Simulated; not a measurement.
# SrNi2Ge2 (I4/mmm): reference runs, part 2 of 2

The steps go on from the part before.

**3. Single point, PBE, collinear spin, ferromagnetic start (atoms moved at random, drawn with an rms of 0.05 Å)**

input.yaml

```yaml
crystal:
  lattice:
    - [-2.0776123641, 2.0776123641, 5.1642052499]
    - [2.0776123641, -2.0776123641, 5.1642052499]
    - [2.0776123641, 2.0776123641, -5.1642052499]
  atoms:
    - { symbol: Sr, position: [-0.002103, -0.013568, -0.017725] }
    - { symbol: Ge, position: [0.347541, 0.354601, -0.008876] }
    - { symbol: Ge, position: [0.650488, 0.662294, 0.019102] }
    - { symbol: Ni, position: [0.748642, 0.255648, 0.495804], spin: 1.0 }
    - { symbol: Ni, position: [0.246655, 0.745112, 0.495073], spin: 1.0 }
hamiltonian:
  xc: pbe
  pseudopotentials: { kind: paw }
magnetization:
  spin_polarized: true
kpoints:
  mp_grid: { grid: [9, 9, 9] }
scf:
  occupations: { method: fermi_dirac, width: 0.05 }
output:
  forces: true
  stress: true
  eigenvalues: true
  write_density: true
  write_potential: true
  elf: true
  volumetric_format: npy
```

Potentials or basis: built-in PAW.

Command:

```
$ dft run input.yaml --threads 2 --pin off --max-ram 5120MiB --backend cpu --events-out ev --progress --plain --runs-dir out
```

Output:

```text
Warning: RAYON_NUM_THREADS=2 ignored (pool sized by the plan → 2); use --threads N
Engine: dft, x86_64-unknown-linux-gnu
Pseudopotentials: kind: paw
Pseudopotential: Sr, paw, valence charge 10, recommended cutoff 420 eV (normal), Sr.paw
Pseudopotential: Ge, paw, valence charge 14, recommended cutoff 420 eV (normal), Ge.paw
Pseudopotential: Ni, paw, valence charge 18, recommended cutoff 420 eV (normal), Ni.paw
Functional definition: PBE
  parameter kappa = 0.804
  parameter beta = 0.06672455060314922
  exchange = pbe_x(kappa = kappa, mu = beta*pi^2/3)
  correlation = pbe_c(beta = beta)
Crystal: 5 atoms, lattice volume = 89.165 Å³
Basis set: ecut = 420 eV, 1701 PW (Γ), exchange–correlation on 80×80×80 points (8 copies of the dense FFT grid, shifted against one another)
Bands: 46, of which v1, the nominal top of the filled ones, is band 37 counted from 1 (36 counted from 0)
Symmetry: 1 space group operations
Space group: P1 (ITA 1), of the structure as read, at distance tolerance 4.5e-5 Å
Magnetic group: BNS 1.1 (UNI 1), of the structure as read, at distance tolerance 4.5e-5 Å
k-points: 365 of 729 (time reversal used)
Non-local potential: Sr, projectors of the file, l = 0: 3, l = 1: 2, l = 2: 2
Non-local potential: Ge, projectors of the file, l = 0: 2, l = 1: 2, l = 2: 3, l = 3: 1
Non-local potential: Ni, projectors of the file, l = 0: 3, l = 1: 2, l = 2: 3, l = 3: 1
PAW form: soft (Blöchl's): semilocal exchange-correlation on the pseudo side does not see the compensation charge
PAW one-centre angular grid: Sr, 110 points (default); XC on 64 Gauss nodes
PAW one-centre angular grid: Ge, 590 points (default); XC on 64 Gauss nodes
PAW one-centre angular grid: Ni, 590 points (default); XC on 64 Gauss nodes
Initial density: superposition of atomic densities (chi_scale 0.1, normalization cell, long waves kept (reshape's long-wave potential 0.00 eV rms))
[... 17 lines left out ...]
SCF iter  12: F=—  HF=-23816.114063 eV  |F-HF|=—  |Δ(HF+E_count)|=   9.27e-5  Δρ=2.81e-4 (↑1.21e-4 ↓2.81e-4)  dr2=1.06e-4  dr2_m=6.82e-6  M=0.001 μB ∫|m|=0.001 μB  β_m=0.84  ethr=1.69e-6  ⟨swp⟩=2.0  Hψ=42618  notcnv=0  defer=1850
SCF iter  13: F=—  HF=-23816.114068 eV  |F-HF|=—  |Δ(HF+E_count)|=   5.14e-6  Δρ=4.23e-5 (↑2.74e-5 ↓4.23e-5)  dr2=5.45e-6  dr2_m=1.27e-7  M=0.000 μB ∫|m|=0.000 μB  β_m=0.92  ethr=1.43e-7  ⟨swp⟩=2.0  Hψ=39999  notcnv=0  defer=1850
SCF iter  14: F=—  HF=-23816.114071 eV  |F-HF|=—  |Δ(HF+E_count)|=   3.11e-6  Δρ=3.69e-5 (↑3.69e-5 ↓3.61e-5)  dr2=3.83e-6  dr2_m=1.71e-9  M=-0.000 μB ∫|m|=0.000 μB  β_m=0.88  ethr=7.36e-9  ⟨swp⟩=2.0  Hψ=46041  notcnv=0  defer=1852
SCF iter  15: F=—  HF=-23816.114071 eV  |F-HF|=—  |Δ(HF+E_count)|=   4.17e-8  Δρ=9.76e-6 (↑9.76e-6 ↓9.64e-6)  dr2=2.37e-7  dr2_m=5.66e-11  M=-0.000 μB ∫|m|=0.000 μB  β_m=0.94  ethr=5.17e-9  ⟨swp⟩=2.0  Hψ=42185  notcnv=0  defer=1852
SCF iter  16: F=-23816.114071 eV  HF=-23816.114071 eV  |F-HF|=2.25e-8  |Δ(HF+E_count)|=   2.15e-8  Δρ=2.68e-6 (↑2.68e-6 ↓2.68e-6)  dr2=2.39e-8  dr2_m=5.49e-13  M=0.000 μB ∫|m|=0.000 μB  ethr=1.35e-10  ⟨swp⟩=13.8  Hψ=260838  notcnv=0
SCF 1 converged in 16 iterations: F = -23816.114071 eV  dr2 = 2.39e-8
WARN: the starting moments were not kept: the SCF closed with an absolute magnetisation of 7.2e-7 μB, where they sum to 2 μB in size (2 sites). That is at most 0.1 of that sum. Measured as dr2_m measures the in/out step, that magnetisation stands 6.8e-14 eV from none, at or under the dr2_threshold of 1.0e-7 eV: it is no larger than a step whose dr2_m would equal this threshold. The system may hold no moment; this SCF shows only that its start led to no more than that. To try another start: raise the starting moments (crystal.atoms[].spin, magnetization.per_species, magnetization.initial_magnetization, or on a non-collinear deck that types none of these the spinor_matrix: blocks that start its atoms; where the total moment is fixed, keep their sum and leave initial_magnetization as it is; typed ones take the place of any that the run laid by itself, positive ones on a crystal's lanthanoids without a Hubbard term where scf.initial_density.shell_occupations: [] is typed) or, if the notice of its spin-set hold's release reads "site moments contracting" or "site moments show no strong build", lengthen the hold (scf.mixing.spin_hold: { on: { confirm: 4 } }). Each may lead to a state that holds a moment. A second SCF, from the converged charge density, with the starting moments and any scf.initial_density.shell_occupations laid on it anew, would have followed, and was not run: the deck does not ask for one (magnetization.retry_lost_moments is false, the default). To let it run, set magnetization.retry_lost_moments: true and run the deck again, where that key's refused combinations let it; where memory then withholds it, that run's warning says so.
SCF converged after 16 iterations
Magnetization: 0.0000 μB (37.0000 up, 37.0000 down)
Absolute magnetization: 0.0000 μB (∫|ρ↑−ρ↓|, with the PAW one-centre terms)
Spin contamination: 0.0000 ħ² per cell (⟨S²⟩ above its minimum at these occupations)
Per-site moments (μB) at R_I (Å): [(4.3255838619343974e-8, 1.3226762379296895), (3.840896291648714e-8, 0.9558734844274643), (3.702894189289914e-8, 0.9504827991932449), (1.1356541326051291e-7, 0.9504827991932449), (6.924099193703133e-8, 0.9523258499790538)]
Free energy (F): -23816.114071 eV
Harris-Foulkes:  -23816.114071 eV  (|F-HF|=2.25e-8)
Internal energy: -23816.091087 eV  (E = F + TS)
E sigma→0 (E₀):  -23816.102579 eV
Entropy (-TS):   -0.022983 eV (-4.597 meV/atom)
Fermi energy:    12.230969 eV
--- Per-component energies (eV) ---
  E_band       = -1018.900718
  E_kinetic    = 1040.920810
  E_local      = -15157.541072  (includes V_loc(G=0)·N_el)
  E_nonlocal   = 2315.861488
  E_hartree    = 6511.831038
  E_xc         = -496.367676
  E_vxc        = -513.104285  (∫ρ·V_xc dr)
  E_paw        = -10000.070452  (= ΣΔE_a)
  E_vpaw       = -1728.703084  (= ΣTr[D̂ρ^β])
  E_aug_tail   = 0.001715  (compensation charges beyond the density's cutoff)
  E_ewald      = -8030.726938
  E_smearing   = -0.022983  (= −TS)
  E_closure    = 0.000000  (closes the sum)
  Σ components = -23816.114071   (vs F -23816.114071, Δ=0.00e0)
--- Forces (eV/Å), atoms counted from 1 ---
  atom   1  Sr     0.33863136     0.01223934    -0.00618353
  atom   2  Ge    -0.11368064     0.14681194     0.48694908
  atom   3  Ge    -0.65472371    -0.26219489    -0.48936508
  atom   4  Ni     0.40783990    -0.09247961    -0.17681016
  atom   5  Ni     0.02192650     0.19562630     0.18541443
  max |Σ_I F_I| component: 6.59e-6 eV/Å
--- Stress (GPa, compression-positive) ---
        3.334331      -0.039144       0.448548
       -0.039145       4.575353       0.325888
        0.448548       0.325889       2.840407
  P = ⅓ Tr σ = 3.5834 GPa (35.834 kbar)
--- Band table (eV; the first three rows and the last of 730) ---
  k-point 0 ↑: bands = ["-90.9281", "-90.9241", "-51.3857", "-51.3692", "-51.3633", "-51.3454", "-51.2886", "-51.2851", "-22.6013", "-11.9549", "-11.9403", "-11.9359", "-11.9337", "-11.9298", "-11.9183", "-11.9031", "-11.8997", "-11.8792", "-11.8653", "-4.6872", "-4.6632", "-4.6546", "1.3445", "4.6087", "7.6457", "9.2325", "9.2829", "9.5274", "9.6741", "9.9271", "9.9513", "10.6350", "10.7922", "11.1482", "11.1548", "11.1854", "11.2964", "13.2340", "14.6687", "14.7157", "15.4758", "16.0011", "16.5626", "17.2538", "18.4582", "18.9131"]
  k-point 1 ↑: bands = ["-90.9280", "-90.9241", "-51.3849", "-51.3702", "-51.3624", "-51.3462", "-51.2885", "-51.2853", "-22.5993", "-11.9551", "-11.9413", "-11.9370", "-11.9338", "-11.9298", "-11.9177", "-11.9021", "-11.8993", "-11.8787", "-11.8660", "-4.6925", "-4.6795", "-4.6743", "1.5517", "4.5495", "7.8029", "9.0142", "9.3115", "9.4774", "9.6152", "9.6268", "10.1769", "10.5975", "10.7172", "10.7856", "11.0770", "11.1378", "11.5709", "12.8675", "13.7045", "15.4101", "16.0190", "16.4004", "16.9898", "18.1628", "18.5191", "18.8627"]
  k-point 2 ↑: bands = ["-90.9279", "-90.9243", "-51.3833", "-51.3732", "-51.3598", "-51.3476", "-51.2881", "-51.2857", "-22.5943", "-11.9556", "-11.9449", "-11.9389", "-11.9348", "-11.9287", "-11.9162", "-11.8996", "-11.8980", "-11.8773", "-11.8681", "-4.7515", "-4.7218", "-4.6650", "2.0999", "4.4342", "7.8613", "8.5150", "8.8619", "9.4393", "9.6315", "9.7573", "10.4849", "10.5229", "10.5635", "10.6727", "10.8403", "11.0096", "11.6362", "12.3776", "12.8004", "16.4494", "16.7435", "17.0812", "17.1352", "17.2216", "18.3480", "18.4316"]
  k-point 364 ↓: bands = ["-90.9278", "-90.9243", "-51.3820", "-51.3756", "-51.3585", "-51.3479", "-51.2877", "-51.2860", "-22.5914", "-11.9567", "-11.9470", "-11.9440", "-11.9309", "-11.9287", "-11.9147", "-11.8989", "-11.8966", "-11.8759", "-11.8699", "-4.8106", "-4.7178", "-4.6618", "2.5847", "4.1283", "7.8622", "8.1136", "9.0265", "9.4743", "9.6182", "9.8263", "10.1818", "10.3858", "10.4826", "10.6040", "10.7405", "11.2572", "11.8057", "12.3507", "12.7914", "15.0916", "16.7143", "17.1356", "17.3950", "17.6472", "18.3637", "18.8989"]
```

It took 5.1 min on 2 threads of AMD EPYC 7B13 (Zen 3), shared host; peak memory 1.9 GiB.

Results:

```yaml
Free_energy: -23816.1141 eV
Pressure: 3.6 GPa
Largest_force: 0.858 eV/Å
Band_gap_on_the_k_mesh: none (metal or under the smearing width)
Net_moment: 0.00 μB per cell
Absolute_moment: 0.00 μB per cell
```

Forces in eV/Å, atoms in the order of the input:
```
Sr   0.339  0.012 -0.006
Ge  -0.114  0.147  0.487
Ge  -0.655 -0.262 -0.489
Ni   0.408 -0.092 -0.177
Ni   0.022  0.196  0.185
```

Stress tensor (GPa, compression positive):
```
 3.33 -0.04  0.45
-0.04  4.58  0.33
 0.45  0.33  2.84
```

Caveat: the starting moments weren't kept.

**4. Single point, PBE, collinear spin, ferromagnetic start, 16.76 Å³/atom (volume scaled by 0.94)**

input.yaml

```yaml
crystal:
  lattice:
    - [-2.0352002112, 2.0352002112, 5.0587837254]
    - [2.0352002112, -2.0352002112, 5.0587837254]
    - [2.0352002112, 2.0352002112, -5.0587837254]
  atoms:
    - { symbol: Sr, position: [0.0, 0.0, 0.0] }
    - { symbol: Ge, position: [0.35699638, 0.35699638, 0.0] }
    - { symbol: Ge, position: [0.64300362, 0.64300362, 0.0] }
    - { symbol: Ni, position: [0.75, 0.25, 0.5], spin: 1.0 }
    - { symbol: Ni, position: [0.25, 0.75, 0.5], spin: 1.0 }
hamiltonian:
  xc: pbe
  pseudopotentials: { kind: paw }
magnetization:
  spin_polarized: true
kpoints:
  mp_grid: { grid: [9, 9, 9] }
scf:
  occupations: { method: fermi_dirac, width: 0.05 }
output:
  forces: true
  stress: true
  eigenvalues: true
  write_density: true
  write_potential: true
  elf: true
  volumetric_format: npy
```

Command:

```
$ dft run input.yaml --threads 2 --pin off --max-ram 5120MiB --backend cpu --events-out ev --progress --plain --runs-dir out
```

Run time: 28 s. Hardware: 2 threads of AMD EPYC 7B13 (Zen 3), shared host; peak memory 0.71 GiB.

It converged, with:

```
Free energy            : -23815.9727 eV
Pressure               : 9.9 GPa
Largest force          : 0.789 eV/Å
Band gap on the k mesh : none (metal or under the smearing width)
Net moment             : 0.00 μB per cell
Absolute moment        : 0.00 μB per cell
```

Caveat: the starting moments weren't kept.

**5. Single point, PBE, collinear spin, ferromagnetic start, 17.12 Å³/atom (volume scaled by 0.96)**

Edit input.yaml of step 4 so:

```diff
@@ -2,5 +2,5 @@
   lattice:
-    - [-2.0352002112, 2.0352002112, 5.0587837254]
-    - [2.0352002112, -2.0352002112, 5.0587837254]
-    - [2.0352002112, 2.0352002112, -5.0587837254]
+    - [-2.0495330792, 2.0495330792, 5.0944101366]
+    - [2.0495330792, -2.0495330792, 5.0944101366]
+    - [2.0495330792, 2.0495330792, -5.0944101366]
   atoms:
```

Command:

```
$ dft run input.yaml --threads 2 --pin off --max-ram 5120MiB --backend cpu --events-out ev --progress --plain --runs-dir out
```

It took 28 s on 2 threads of AMD EPYC 7B13 (Zen 3), shared host; peak memory 0.71 GiB.

The run converged. Its results:

```
Free energy            : -23816.0676 eV
Pressure               : 7.2 GPa
Largest force          : 0.610 eV/Å
Band gap on the k mesh : none (metal or under the smearing width)
Net moment             : 0.00 μB per cell
Absolute moment        : 0.00 μB per cell
```

Caveat: the starting moments weren't kept.

**6. Single point, PBE, collinear spin, ferromagnetic start, 17.48 Å³/atom (volume scaled by 0.98)**

Edit input.yaml of step 5 so:

```diff
@@ -2,5 +2,5 @@
   lattice:
-    - [-2.0495330792, 2.0495330792, 5.0944101366]
-    - [2.0495330792, -2.0495330792, 5.0944101366]
-    - [2.0495330792, 2.0495330792, -5.0944101366]
+    - [-2.0636682368, 2.0636682368, 5.1295451099]
+    - [2.0636682368, -2.0636682368, 5.1295451099]
+    - [2.0636682368, 2.0636682368, -5.1295451099]
   atoms:
```

Potentials or basis: built-in PAW.

Command:

```
$ dft run input.yaml --threads 2 --pin off --max-ram 5120MiB --backend cpu --events-out ev --progress --plain --runs-dir out
```

Run time: 31 s. Hardware: 2 threads of AMD EPYC 7B13 (Zen 3), shared host; peak memory 0.72 GiB.

The run converged. Its results:

```yaml
Free_energy: -23816.1342 eV
Pressure: 4.8 GPa
Largest_force: 0.445 eV/Å
Band_gap_on_the_k_mesh: none (metal or under the smearing width)
Net_moment: 0.00 μB per cell
Absolute_moment: 0.00 μB per cell
```

Caveat: the starting moments weren't kept.

**7. Single point, PBE, collinear spin, ferromagnetic start, 17.83 Å³/atom**

Edit input.yaml of step 6 so:

```diff
@@ -2,5 +2,5 @@
   lattice:
-    - [-2.0636682368, 2.0636682368, 5.1295451099]
-    - [2.0636682368, -2.0636682368, 5.1295451099]
-    - [2.0636682368, 2.0636682368, -5.1295451099]
+    - [-2.0776123641, 2.0776123641, 5.1642052499]
+    - [2.0776123641, -2.0776123641, 5.1642052499]
+    - [2.0776123641, 2.0776123641, -5.1642052499]
   atoms:
@@ -24,5 +24 @@
   eigenvalues: true
-  write_density: true
-  write_potential: true
-  elf: true
-  volumetric_format: npy
```

Command:

```
$ dft run input.yaml --threads 2 --pin off --max-ram 5120MiB --backend cpu --events-out ev --progress --plain --runs-dir out
```

Wall time 22 s (2 threads of AMD EPYC 7B13 (Zen 3), shared host); peak memory 0.71 GiB.

Results (log left out):

```
Free energy            : -23816.1756 eV
Pressure               : 2.7 GPa
Largest force          : 0.294 eV/Å
Band gap on the k mesh : none (metal or under the smearing width)
Net moment             : 0.00 μB per cell
Absolute moment        : 0.00 μB per cell
```

Caveat: the starting moments weren't kept.

**8. Single point, PBE, collinear spin, ferromagnetic start, 18.19 Å³/atom (volume scaled by 1.02)**

Edit input.yaml of step 7 so:

```diff
@@ -2,5 +2,5 @@
   lattice:
-    - [-2.0776123641, 2.0776123641, 5.1642052499]
-    - [2.0776123641, -2.0776123641, 5.1642052499]
-    - [2.0776123641, 2.0776123641, -5.1642052499]
+    - [-2.0913717874, 2.0913717874, 5.1984062814]
+    - [2.0913717874, -2.0913717874, 5.1984062814]
+    - [2.0913717874, 2.0913717874, -5.1984062814]
   atoms:
@@ -24 +24,5 @@
   eigenvalues: true
+  write_density: true
+  write_potential: true
+  elf: true
+  volumetric_format: npy
```

Command:

```
$ dft run input.yaml --threads 2 --pin off --max-ram 5120MiB --backend cpu --events-out ev --progress --plain --runs-dir out
```

Run time: 30 s. Hardware: 2 threads of AMD EPYC 7B13 (Zen 3), shared host; peak memory 0.73 GiB.

Results (log left out):

```yaml
Free_energy: -23816.1944 eV
Pressure: 0.7 GPa
Largest_force: 0.154 eV/Å
Band_gap_on_the_k_mesh: none (metal or under the smearing width)
Net_moment: 0.00 μB per cell
Absolute_moment: 0.00 μB per cell
```

Caveat: the starting moments weren't kept.

**9. Single point, PBE, collinear spin, ferromagnetic start, 18.55 Å³/atom (volume scaled by 1.04)**

Edit input.yaml of step 8 so:

```diff
@@ -2,5 +2,5 @@
   lattice:
-    - [-2.0913717874, 2.0913717874, 5.1984062814]
-    - [2.0913717874, -2.0913717874, 5.1984062814]
-    - [2.0913717874, 2.0913717874, -5.1984062814]
+    - [-2.1049525042, 2.1049525042, 5.2321631122]
+    - [2.1049525042, -2.1049525042, 5.2321631122]
+    - [2.1049525042, 2.1049525042, -5.2321631122]
   atoms:
@@ -24,5 +24 @@
   eigenvalues: true
-  write_density: true
-  write_potential: true
-  elf: true
-  volumetric_format: npy
```

Potentials or basis: built-in PAW.

Command:

```
$ dft run input.yaml --threads 2 --pin off --max-ram 5120MiB --backend cpu --events-out ev --progress --plain --runs-dir out
```

It took 22 s on 2 threads of AMD EPYC 7B13 (Zen 3), shared host; peak memory 0.72 GiB.

Results (log left out):

* Free energy: -23816.1928 eV
* Pressure: -1.0 GPa
* Largest force: 0.027 eV/Å
* Band gap on the k mesh: none (metal or under the smearing width)
* Net moment: 0.00 μB per cell
* Absolute moment: 0.00 μB per cell

Caveat: the starting moments weren't kept.

**10. Single point, PBE, collinear spin, ferromagnetic start, 18.90 Å³/atom (volume scaled by 1.06)**

Edit input.yaml of step 9 so:

```diff
@@ -2,5 +2,5 @@
   lattice:
-    - [-2.1049525042, 2.1049525042, 5.2321631122]
-    - [2.1049525042, -2.1049525042, 5.2321631122]
-    - [2.1049525042, 2.1049525042, -5.2321631122]
+    - [-2.1183602065, 2.1183602065, 5.2654898904]
+    - [2.1183602065, -2.1183602065, 5.2654898904]
+    - [2.1183602065, 2.1183602065, -5.2654898904]
   atoms:
```

Command:

```
$ dft run input.yaml --threads 2 --pin off --max-ram 5120MiB --backend cpu --events-out ev --progress --plain --runs-dir out
```

It took 22 s on 2 threads of AMD EPYC 7B13 (Zen 3), shared host; peak memory 0.73 GiB.

The run converged. Its results:

```yaml
Free_energy: -23816.1731 eV
Pressure: -2.5 GPa
Largest_force: 0.091 eV/Å
Band_gap_on_the_k_mesh: none (metal or under the smearing width)
Net_moment: 0.00 μB per cell
Absolute_moment: 0.00 μB per cell
```

Caveat: the starting moments weren't kept.

**11. Equation of state, PBE, collinear spin, ferromagnetic start**

Potentials or basis: built-in PAW.

No new run: the results of the series are fitted here.

What came out:

| Property | Result |
| --- | --- |
| Equilibrium volume | 18.34 Å³/atom |
| Bulk modulus at fixed shape and positions | 89 GPa |
| Pressure derivative of the bulk modulus | 4.6 |

Energy against volume, from the lowest point:
```csv
volume (Å³/atom),energy (meV/atom)
16.763,44.33
17.120,25.36
17.476,12.03
17.833,3.75
18.190,0.00
18.546,0.30
18.903,4.24
```

Caveat: the cell was scaled at fixed shape and fractional positions, which overstates the stiffness of a crystal with free parameters, most of all of layers and chains.

**12. Summary**

| task | cell | gap on the mesh (eV) | pressure (GPa) | moment (μB) | largest force (eV/Å) |
| --- | --- | --- | --- | --- | --- |
| single point | as given | none | 2.7 | 0.00 | 0.29 |
| single point | atoms moved at random, drawn with an rms of 0.05 Å | none | 3.6 | 0.00 | 0.86 |
| equation of state | as given | - | - | - | - |

Alike in all rows: level PBE; potentials or basis built-in PAW; spin collinear, ferromagnetic start; k mesh 9 × 9 × 9; cutoff (eV) 420; smearing fermi-dirac 0.05 eV.

Caveats: the starting moments weren't kept (some runs); the cell was scaled at fixed shape and fractional positions, which overstates the stiffness of a crystal with free parameters, most of all of layers and chains (some runs).

Absolute energies hang on the potentials; compare differences alone.
